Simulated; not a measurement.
The calculation used DFT PBE, scalar-relativistic, plane waves, PAW. Settings: cutoff 420 eV, Γ-centred meshes spaced at most about 0.3 Å⁻¹, and about 0.25 Å⁻¹ or finer for metals (2π included), Gaussian smearing. No spin polarisation.

All energies are static (0 K, no zero-point motion).

Compare these two cells of SnSe₂, each relaxed at this level.

A.

```yaml
crystal:
  lattice:
    - [2.89193, 0.00000, 0.00000]
    - [0.00000, 2.89193, 0.00000]
    - [0.00000, 0.00000, 9.46956]
  atoms:
    - { symbol: Sn, position: [0.00000, 0.00000, 0.00000] }
    - { symbol: Se, position: [0.00000, 0.00000, 0.69443] }
    - { symbol: Se, position: [0.00000, 0.00000, 0.30557] }
```

B.

```yaml
crystal:
  lattice:
    - [3.87175, 0.00000, 0.00000]
    - [-1.93587, 3.35303, 0.00000]
    - [0.00000, 0.00000, 6.98808]
  atoms:
    - { symbol: Sn, position: [0.00000, 0.00000, 0.00000] }
    - { symbol: Se, position: [0.33333, 0.66667, 0.22815] }
    - { symbol: Se, position: [0.66667, 0.33333, 0.77185] }
```

Problem. Which would you expect to be lower, and how large is the difference?

Solution. B is lower, by 0.40 eV/atom. A has space group P4/mmm (No. 123), 26.4 Å³/atom and no gap on its mesh; B has the cadmium iodide type, space group P-3m1 (No. 164), 30.2 Å³/atom and a gap of 0.70 eV. Counting Se atoms around Sn (those within 1.25 times the shortest such distance or 1.15 times the sum of covalent radii), A has Sn 2 and B has Sn 6. In A, around Sn lie 4 Sn at 2.89 Å and 2 Se at 2.89 Å; Se has 4 Se at 2.89 Å and 1 Sn at 2.89 Å. In B, Sn has 6 Se at 2.75 Å; around Se lie 3 Sn at 2.75 Å. Origin: A, invented; B, reached from a cell as deposited in COD, among other starts. Checks on B: no imaginary mode on a 2×2×1 q mesh.

No dispersion correction is applied, so the spacing and binding between layers, chains or molecules are poorly described (P4/mmm, P-3m1), and this can change margins and order among such cells. Kohn–Sham gaps at this level usually fall short of measured ones. Cells relaxed within their symmetry can be saddle points.
